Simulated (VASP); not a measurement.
Crystal: TiZn3.

```
CELL_PARAMETERS angstrom
3.88083 0.00000 0.00000
0.00000 3.88083 0.00000
0.00000 0.00000 3.88083
ATOMIC_POSITIONS crystal
Zn 0.50000 0.00000 0.50000
Zn 0.50000 0.50000 0.00000
Zn 0.00000 0.50000 0.50000
Ti 0.00000 0.00000 0.00000
```

The cell comes from a database or a generator and needn't be the stable form of this composition.

```yaml
Program: VASP 6.6.1
Task: relaxation of cell and atoms
Functional: PBE
Potentials_or_basis: VASP PAW PBE potentials, release 64 (Zn, Ti)
Cutoff: 600 eV
k_mesh: 5 × 5 × 5
Occupations: fermi-dirac, width 0.05 eV
Spin: no spin polarisation
```

At the start: pressure 3.4 GPa; volume 14.61 Å³/atom.

Task: How do energy, volume and symmetry change on relaxing?

Result: Over 3 steps the energy falls by 4.7 meV/atom and the volume is 15.07 Å³/atom (+3.1 %); space group Pm-3m (No. 221, to 0.05 Å).

Step by step:
```
step  energy change (eV)  largest force (eV/Å)  pressure (GPa)  volume (Å³)
   1              0.0000                0.0000            3.37        58.45
   2             -0.0155                0.0000           -1.44        61.09
   3             -0.0187                0.0000            0.03        60.28
```

Final structure:
```
Zn Ti
1.0
     3.92099    0.00000    0.00000
     0.00000    3.92099    0.00000
     0.00000    0.00000    3.92099
Zn Ti
3 1
Direct
  0.50000 0.00000 0.50000
  0.50000 0.50000 0.00000
  0.00000 0.50000 0.50000
  0.00000 0.00000 0.00000
```

The PBE cell relaxation behind this (4 atoms in its input) needed 57 s of wall time on one MPI rank of Intel Xeon Platinum 8175M (Skylake/Cascade Lake). Launch command: `mpirun -np 1 vasp_std > vasp.out`. The host was shared, so the time is rough.
